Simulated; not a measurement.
# Energy landscape near a MgAu3 structure

All numbers below come from an electronic-structure code, DFT PBEsol, scalar-relativistic, plane waves, PAW.

Cutoff 420 eV; k points 10×10×10 on the computed 4-atom cell (Γ-centred); Gaussian smearing, width 0.10 eV; no spin polarisation.

Reference cell:

```
CELL_PARAMETERS angstrom
4.10653 0.00000 0.00000
0.00000 4.10653 0.00000
0.00000 0.00000 4.10653
ATOMIC_POSITIONS crystal
Mg 0.00000 0.00000 0.00000
Au 0.50000 0.50000 0.00000
Au 0.50000 0.00000 0.50000
Au 0.00000 0.50000 0.50000
```

Each variant moves atoms of this cell by the vectors given, if any (Å), and then applies a symmetric strain (tensor components, Cartesian axes). The reference cell isn't relaxed at this level. Energies are per atom at zero smearing, counted from the lowest variant. Pressure is positive in compression.

1. no strain; moves: Au4 (0.000, 0.150, 0.000)
2. strain (xx yy zz yz xz xy, %) 5.00 5.00 5.00 0.00 0.00 0.00
3. strain (xx yy zz yz xz xy, %) 4.01 4.01 4.01 0.00 0.00 0.00
4. strain (xx yy zz yz xz xy, %) -0.78 -0.78 -0.78 0.00 0.00 0.00
5. strain (xx yy zz yz xz xy, %) -3.82 -3.82 -3.82 0.00 0.00 0.00

```
variant  ΔE (meV/atom) P (GPa) largest force (eV/Å) space group
      1           16.4    -2.22                  0.70         Pmm2
      2          168.3   -14.44                  0.00        Pm-3m
      3          120.4   -12.99                  0.00        Pm-3m
      4            0.0     0.10                  0.00        Pm-3m
      5           70.8    16.45                  0.00        Pm-3m
```

Spin–orbit coupling is left out, which can shift energies with elements as heavy as these.

Run times: 5 timed runs behind this (PBEsol single point; inputs of 4 atoms) took 12 to 77 s of wall time each (median 15 s), on one thread (processor not recorded). Launch command: `dft run input.yaml --threads 1 --pin off --max-ram 1331MiB --backend cpu --events-out ev --progress --plain --runs-dir out`. The program was a development build.
